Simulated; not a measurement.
Zone-centre phonons of GaIr: input and output

Computed with DFT PBEsol, scalar-relativistic, plane waves, PAW.

Launched with:
```bash
dft run input.yaml --threads 1 --pin off --max-ram 3072MiB --backend cpu --events-out ev --progress --plain --runs-dir out
```

Input (bare energies are in eV):
```yaml
crystal:
  lattice:
    - [3.0204312577, 0.0, 0.0]
    - [0.0, 3.0204312577, 0.0]
    - [0.0, 0.0, 3.0204312577]
  atoms:
    - { symbol: Ga, position: [0.0, 0.0, 0.0] }
    - { symbol: Ir, position: [0.5, 0.5, 0.5] }
basis:
  ecutwfc: 420
kpoints:
  mp_grid: { grid: [14, 14, 14] }
hamiltonian:
  xc: pbesol
scf:
  occupations: { method: fermi_dirac, width: 0.15 }
output:
  eigenvalues: true
phonons:
  method: dfpt
  eigenvectors: true
```

The end of the output:
```
--- Phonons (Γ-DFPT): 2 representative perturbations + reference, on 288 of 2744 k-points (Σ response iterations 6) ---
  k mesh reduced under 8 symmetry operations, with k and −k counted as one. Each operation leaves every solved perturbation unchanged. A smaller set is not used because it would not reduce the number of displacements ...
  ASR residual: 4.287e-4 → 0.000e0 eV/Å²; symmetrization residual: 7.715e-6 eV/Å²
  ASR residual per site (eV/Å²): 1.13e-4 4.29e-4
  Γ frequencies (cm⁻¹): 0.00 0.00 0.00 178.80 178.80 178.80
  non-analytic LO–TO correction: not included (Born effective charges unavailable; polar crystals: no LO–TO splitting at Γ)
```

Time: 34 s on 1 thread of Arm Neoverse V2, on a shared host, peak memory 0.73 GiB.

In a metal, frequencies and elastic constants depend on the k mesh and the smearing, soft modes and shear constants most. Spin–orbit coupling is left out, which can shift energies with elements as heavy as these.